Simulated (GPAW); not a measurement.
Runs of GPAW 26.7.0 on Ti3Si. Symmetry: Fm-3m, No. 225, cubic system. Conventional cell: a = 6.289 Å, b = 6.289 Å, c = 6.289 Å, α = 90.00°, β = 90.00°, γ = 90.00°. Around Ti (site symmetry m-3m) lie 8 Ti at 2.72 Å. Ti (site symmetry -43m) has 4 Ti at 2.72 Å and 4 Si at 2.72 Å as nearest neighbours. Si (site symmetry m-3m) is surrounded by 8 Ti at 2.72 Å. The cell comes from a database or a generator and needn't be the stable form of this composition.

```csv
task,level,potentials or basis,cell,optimizer,fmax,max steps,convergence,band path,gap on the mesh (eV),pressure (GPa),relaxed volume (Å³/atom)
relaxation of cell and atoms,PBEsol,"PAW data sets generated in the run's folder for this functional, pw",relaxed,BFGS,0.02 eV/Å,60,density=1e-05 forces=0.0001,-,none,0.2,14.94
band structure,PBEsol,"PAW data sets generated in the run's folder for this functional, pw",as given,-,-,-,-,"GXWKGLUWLK,UX",-,-5.1,-
relaxation of cell and atoms,PBEsol+D3(BJ),"PAW data sets generated in the run's folder for this functional, pw",relaxed,BFGS,0.02 eV/Å,60,density=1e-05 forces=0.0001,-,none,-0.1,14.31
relaxation of cell and atoms,PBEsol+D4,"PAW data sets generated in the run's folder for this functional, pw",relaxed,BFGS,0.02 eV/Å,60,density=1e-05 forces=0.0001,-,none,0.0,14.79
relaxation of cell and atoms,PBEsol+D3,"PAW data sets generated in the run's folder for this functional, pw",relaxed,BFGS,0.02 eV/Å,60,density=1e-05 forces=0.0001,-,none,0.0,(b)
band structure,LDA,"the program's PAW data sets (release 1.2.1) made for this functional, pw",as given,-,-,-,-,"GXWKGLUWLK,UX",-,(a),-
relaxation of cell and atoms,PBEsol+D3(BJ)+ATM,"PAW data sets generated in the run's folder for this functional, pw",relaxed,BFGS,0.02 eV/Å,60,density=1e-05 forces=0.0001,-,none,0.0,14.44
```

Alike in all rows: no spin polarisation; k mesh 7 × 7 × 7; cutoff (eV) 600; smearing fermi-dirac 0.05 eV.

Question: Fill in the values left out.

Answer: (a) -9.2; (b) 14.47.

Caveats: the real-space grid changes only in steps as the cell moves (some runs); pairwise dispersion overbinds metals, which lowers pressure and volume (some runs).

A k mesh can miss the band edges.

A gap of «none» marks a metal or a gap under the smearing width.

Not every run made on this cell is shown here.

Timing: 7 timed runs behind this (inputs of 4 atoms) took 1.7 to 4.2 min of wall time each (median 2.2 min), on one thread of Arm Neoverse V2. For example: LDA band structure, 1.7 min; PBEsol band structure, 1.8 min; PBEsol cell relaxation, 1.8 min; PBEsol+D3 cell relaxation, 2.2 min; PBEsol+D3(BJ) cell relaxation, 2.2 min; PBEsol+D4 cell relaxation, 4.2 min. This isn't a like-for-like benchmark. The hosts were shared with other jobs, which can slow a run.
